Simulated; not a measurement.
**ZnS (Wurtzite-2H): the effect of functional**

The system is ZnS (Wurtzite-2H).

```xyz
4
Lattice="3.7854 0.0000 0.0000 -1.8927 3.2783 0.0000 0.0000 0.0000 6.1922" Properties=species:S:1:pos:R:3 pbc="T T T"
Zn    1.8927    1.0928    3.0961
Zn    0.0000    2.1855    0.0000
S     1.8927    1.0928    5.4801
S     0.0000    2.1855    2.3840
```

The cell isn't the ideal one: volume scaled by 0.98.

Alike in all runs:

```yaml
Program: an electronic-structure code
Task: single point
Potentials_or_basis: all-electron LAPW, scalar-relativistic
Basis_error_allowed: 0.002 eV/atom
k_mesh: 8 × 8 × 5
Occupations: fermi-dirac, width 0.05 eV
Spin: no spin polarisation
```

```csv
functional,cutoff,gap on the mesh (eV),pressure (GPa),largest force (eV/Å)
LDA,270 eV (chosen from the basis error),?,?,?
PBEsol,269 eV (chosen from the basis error),2.21,0.3,0.33
r2SCAN,269 eV (chosen from the basis error),2.93,1.8,0.34
```

**Question.** What does the run with functional LDA give?

**Answer.** gap on the mesh 2.09 eV; pressure -2.4 GPa; largest force 0.32 eV/Å.

Wall time of the runs with 4 atoms in the input: LDA single point, 23 s; r2SCAN single point, 25 s; PBEsol single point, 26 s. They ran on 2 threads of Intel Xeon Platinum 8375C (Ice Lake). The times give a sense of scale, and aren't a controlled comparison. The hosts were shared, and the program was a development build.
